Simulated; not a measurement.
Density of states of LiHO (P4/nmm, a = 3.510 Å, b = 3.510 Å, c = 4.096 Å, α = 90.00°, β = 90.00°, γ = 90.00°), in states per eV and primitive cell, averaged over bins of 0.3 eV. Computed with an electronic-structure code, DFT PBE+D3(BJ), scalar-relativistic, plane waves, PAW.

Cutoff 420 eV; k points 6×6×6 on the computed 6-atom cell (Γ-centred); Gaussian smearing, width 0.02 eV; no spin polarisation.

The cell is relaxed at this level. The states (both spins) are summed by tetrahedra on a 9×9×9 mesh at the self-consistent density. Energies are bin centres; the table starts no lower than −8 eV and ends at 6 eV, or lower where the solved bands end.

The gap is 4.37 eV at this level, with the zero inside it.

| E − E_F (eV) | total | O 2p | H 1s | Li 2s | O 2s |
| --- | --- | --- | --- | --- | --- |
| -7.00 | 6.64 | 4.74 | 1.07 | 0.23 | 0.49 |
| -6.70 | 4.05 | 2.98 | 0.56 | 0.11 | 0.33 |
| -6.40 | 1.79 | 1.34 | 0.22 | 0.04 | 0.16 |
| -6.10 | 0.72 | 0.54 | 0.09 | 0.01 | 0.07 |
| -5.80 | 0.13 | 0.09 | 0.02 | 0.00 | 0.01 |
| -5.50 | 0.00 | 0.00 | 0.00 | 0.00 | 0.00 |
| -5.20 | 0.00 | 0.00 | 0.00 | 0.00 | 0.00 |
| -4.90 | 0.00 | 0.00 | 0.00 | 0.00 | 0.00 |
| -4.60 | 0.00 | 0.00 | 0.00 | 0.00 | 0.00 |
| -4.30 | 0.00 | 0.00 | 0.00 | 0.00 | 0.00 |
| -4.00 | 0.55 | 0.49 | 0.00 | 0.05 | 0.00 |
| -3.70 | 4.59 | 4.19 | 0.02 | 0.26 | 0.03 |
| -3.40 | 6.18 | 5.76 | 0.02 | 0.22 | 0.04 |
| -3.10 | 5.50 | 5.22 | 0.02 | 0.10 | 0.03 |
| -2.80 | 5.50 | 5.30 | 0.01 | 0.05 | 0.02 |
| -2.50 | 3.77 | 3.69 | 0.00 | 0.01 | 0.01 |
| -2.20 | 0.58 | 0.57 | 0.00 | 0.00 | 0.00 |
| -1.90 | 0.00 | 0.00 | 0.00 | 0.00 | 0.00 |
| -1.60 | 0.00 | 0.00 | 0.00 | 0.00 | 0.00 |
| -1.30 | 0.00 | 0.00 | 0.00 | 0.00 | 0.00 |
| -1.00 | 0.00 | 0.00 | 0.00 | 0.00 | 0.00 |
| -0.70 | 0.00 | 0.00 | 0.00 | 0.00 | 0.00 |
| -0.40 | 0.00 | 0.00 | 0.00 | 0.00 | 0.00 |
| -0.10 | 0.00 | 0.00 | 0.00 | 0.00 | 0.00 |
| 0.20 | 0.00 | 0.00 | 0.00 | 0.00 | 0.00 |
| 0.50 | 0.00 | 0.00 | 0.00 | 0.00 | 0.00 |
| 0.80 | 0.00 | 0.00 | 0.00 | 0.00 | 0.00 |
| 1.10 | 0.00 | 0.00 | 0.00 | 0.00 | 0.00 |
| 1.40 | 0.00 | 0.00 | 0.00 | 0.00 | 0.00 |
| 1.70 | 0.00 | 0.00 | 0.00 | 0.00 | 0.00 |
| 2.00 | 0.00 | 0.00 | 0.00 | 0.00 | 0.00 |
| 2.30 | 0.03 | 0.00 | 0.00 | 0.01 | 0.01 |
| 2.60 | 0.14 | 0.01 | 0.02 | 0.06 | 0.04 |
| 2.90 | 0.24 | 0.03 | 0.04 | 0.09 | 0.05 |
| 3.20 | 0.35 | 0.05 | 0.07 | 0.13 | 0.07 |
| 3.50 | 0.53 | 0.07 | 0.14 | 0.15 | 0.08 |
| 3.80 | 0.65 | 0.09 | 0.19 | 0.17 | 0.09 |
| 4.10 | 0.79 | 0.11 | 0.25 | 0.20 | 0.10 |
| 4.40 | 1.11 | 0.15 | 0.39 | 0.23 | 0.12 |
| 4.70 | 1.20 | 0.16 | 0.42 | 0.21 | 0.11 |
| 5.00 | 1.22 | 0.16 | 0.44 | 0.15 | 0.09 |
| 5.30 | 1.70 | 0.24 | 0.62 | 0.17 | 0.11 |
| 5.60 | 1.19 | 0.17 | 0.43 | 0.12 | 0.07 |

The columns after the total are the main Löwdin projections on the occupied valence shells of the potentials; 1 other is left out. The rest of the total lies in those, in shells that are empty in the free atom, which aren't projected, and between the atoms.

The PBE+D3(BJ) single point behind this (6 atoms in its input) took 48 s of wall time on one thread (processor not recorded). The program was a development build.
